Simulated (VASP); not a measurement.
Wanted: the native input for a VASP 6.6.1 run.

```
Task                   : single point
Functional             : PBE
Potentials or basis    : VASP PAW PBE potentials, release 64 (Nd, Al)
Cutoff                 : 520 eV
k mesh                 : 7 × 7 × 7
Occupations            : fermi-dirac, width 0.05 eV
Spin                   : collinear spin, ferromagnetic start
Starting moments       : [3.0, 0.0] μB
Further INCAR settings : ALGO = Normal; EDIFF = 1e-07; NBANDS = 20
```

The structure of NdAl lies in POSCAR:

```
NdAl
1.0
    3.7300000000      0.0000000000      0.0000000000
    0.0000000000      3.7300000000      0.0000000000
    0.0000000000      0.0000000000      3.7300000000
Nd Al
1 1
Direct
    0.5000000000      0.5000000000      0.5000000000
    0.0000000000      0.0000000000      0.0000000000
```

The input as run:

INCAR

```
PREC = Accurate ; ENCUT = 520
EDIFF = 1E-7 ; ISMEAR = -1
SIGMA = 0.05 ; LREAL = F
LASPH = T ; NELM = 120
ALGO = Normal ; ISIF = 2
LWAVE = F ; LCHARG = T
ISPIN = 2 ; MAGMOM = 3 0
LORBIT = 11 ; LMAXMIX = 6
GGA = PE ; LELF = T
LVHAR = T ; NBANDS = 20
```

KPOINTS

```
regular mesh
0
Gamma
  7 7 7
```

Potentials or basis: VASP PAW PBE potentials, release 64 (Nd, Al).

Command:

```bash
$ cat potpaw_PBE.64/Nd/POTCAR potpaw_PBE.64/Al/POTCAR > POTCAR
$ mpirun -np 1 vasp_std > vasp.out
```

It gave:

```
Pressure                                              : 0.1 GPa
Band gap on the k mesh                                : none (metal or under the smearing width)
Net moment                                            : 3.82 μB per cell
Site moments                                          : Nd +3.21; Al +0.01 μB
Valence electrons inside the program's atomic spheres : Nd 11.20; Al 0.79
```

Caveat: the magnetic or orbital state may not be the lowest; spin-orbit coupling is left out, which moves the levels of the heavy elements; without U or exact exchange the f levels are misplaced, which can close gaps and shift moments and volumes.

Run time: 54 s on 1 thread of Intel(R) Xeon(R) Platinum 8488C (Sapphire Rapids), with other jobs on the host, peak memory 0.19 GiB.
